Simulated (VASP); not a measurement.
The system is H4C.

```
H C
1.0
    -2.47892    2.47892    2.47892
     2.47892   -2.47892    2.47892
     2.47892    2.47892   -2.47892
H C
4 1
Direct
  0.00000 0.00000 0.74631
  0.74631 0.00000 0.00000
  0.00000 0.74631 0.00000
  0.25369 0.25369 0.25369
  0.00000 0.00000 0.00000
```

The cell comes from a database or a generator and needn't be the stable form of this composition.

- Program: VASP 6.6.1
- Task: relaxation of cell and atoms
- Functional: PBE
- Dispersion: D3(BJ)
- Potentials or basis: VASP PAW PBE potentials, release 64 (H, C)
- Cutoff: 600 eV
- k mesh: 6 × 6 × 6
- Occupations: gaussian, width 0.02 eV
- Spin: no spin polarisation

At the start: pressure 0.4 GPa; volume 12.19 Å³/atom.

Problem. Where does the relaxation end?

Solution. Over 24 steps the energy falls by 5.6 meV/atom and the volume is 9.56 Å³/atom (-21.5 %); space group I-43m (No. 217, to 0.05 Å).

The path:
| step | energy change (eV) | largest force (eV/Å) | pressure (GPa) | volume (Å³) |
| --- | --- | --- | --- | --- |
| 1 | 0.0000 | 0.2364 | 0.44 | 60.93 |
| 2 | -0.0002 | 0.1924 | -1.19 | 61.23 |
| 3 | -0.0029 | 0.0165 | -0.39 | 61.08 |
| 4 | -0.0035 | 0.0154 | -0.38 | 60.86 |
| 5 | -0.0054 | 0.0149 | -0.36 | 60.19 |
| 6 | -0.0090 | 0.0160 | -0.32 | 58.87 |
| 7 | -0.0155 | 0.0302 | -0.24 | 56.29 |
| 8 | -0.0248 | 0.0847 | 0.16 | 51.36 |
| 9 | -0.0127 | 0.3105 | 2.30 | 42.38 |
| 10 | -0.0249 | 0.2244 | 1.01 | 48.45 |
| 11 | -0.0253 | 0.2088 | 0.94 | 48.34 |
| 12 | -0.0264 | 0.1585 | 0.79 | 48.03 |
| 13 | -0.0277 | 0.0690 | 0.37 | 47.42 |
| 14 | -0.0266 | 0.1077 | -0.38 | 46.20 |
| 15 | -0.0278 | 0.0253 | 0.18 | 47.09 |
| 16 | -0.0278 | 0.0197 | 0.16 | 47.06 |
| 17 | -0.0279 | 0.0188 | 0.16 | 47.10 |
| 18 | -0.0279 | 0.0178 | 0.13 | 47.21 |
| 19 | -0.0280 | 0.0150 | 0.10 | 47.45 |
| 20 | -0.0280 | 0.0110 | 0.02 | 47.92 |
| 21 | -0.0280 | 0.0125 | 0.06 | 47.71 |
| 22 | -0.0280 | 0.0113 | 0.07 | 47.75 |
| 23 | -0.0280 | 0.0109 | 0.05 | 47.84 |
| 24 | -0.0280 | 0.0005 | 0.00 | 47.81 |

Final structure:
```yaml
crystal:
  lattice:
    - [-2.28633, 2.28633, 2.28633]
    - [2.28633, -2.28633, 2.28633]
    - [2.28633, 2.28633, -2.28633]
  atoms:
    - { symbol: H, position: [0.00000, 0.00000, 0.72341] }
    - { symbol: H, position: [0.72341, 0.00000, 0.00000] }
    - { symbol: H, position: [0.00000, 0.72341, 0.00000] }
    - { symbol: H, position: [0.27659, 0.27659, 0.27659] }
    - { symbol: C, position: [0.00000, 0.00000, 0.00000] }
```

Caveat: the volume moved by over 15 % at a fixed basis, so the end points are rough.

The PBE+D3(BJ) cell relaxation behind this (5 atoms in its input) took 6.2 min on one MPI rank of AMD EPYC 7R43 (Zen 3). The command was `mpirun -np 1 vasp_std > vasp.out`. The host was shared with other jobs.
